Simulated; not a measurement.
## SrFe2As2: the effect of pseudo set

Crystal: SrFe2As2.

```xyz
5
Lattice="-1.9622 1.9622 6.1822 1.9622 -1.9622 6.1822 1.9622 1.9622 -6.1822" Properties=species:S:1:pos:R:3 pbc="T T T"
Sr    0.0000    0.0000    0.0000
As    0.0000    0.0000    7.9132
As    0.0000    0.0000    4.4512
Fe    0.0000    1.9621    3.0911
Fe    1.9622    0.0000    3.0911
```

Alike in all runs:

```yaml
Program: an electronic-structure code
Task: single point
Functional: PBEsol
k_mesh: 10 × 10 × 10
Occupations: fermi-dirac, width 0.05 eV
Spin: collinear spin, ferromagnetic start
Starting_moments: "[0.0, 0.0, 0.0, 3.0, 3.0] μB"
```

Task: One run gave: pressure -9.3 GPa; moment 1.23 μB; largest force 1.29 eV/Å. Which pseudo set did it use?
A. built-in PAW earlier set
B. built-in PAW
C. JTH PAW

Result: C.

```csv
pseudo set,cutoff,pressure (GPa),moment (μB),largest force (eV/Å)
built-in PAW,420 eV,-5.8,0.00,0.93
JTH PAW,1350 eV,-9.3,1.23,1.29
built-in PAW earlier set,844 eV,-5.8,0.00,0.93
```

Caveats: the PAW data sets come from PBE, with cores solved anew for the run's functional, which leaves a small shift of forces and pressure (some runs); only a ferromagnetic start was run, and an antiferromagnetic order may lie lower in energy (some runs); forces of over 1 eV/Å show positions far from the minimum, so gaps and moduli don't describe the material at rest (some runs).

Not every run made on this cell is shown here.

Run times: 3 timed runs behind this (PBEsol single point; inputs of 5 atoms) took 3.1 to 9.7 min of wall time each, on 2 threads of Intel Xeon Platinum 8488C (Sapphire Rapids). Launch command: `dft run input.yaml --threads 2 --pin off --max-ram 5632MiB --backend cpu --events-out ev --progress --plain --runs-dir out`. The hosts were shared with other jobs. The program was a development build.
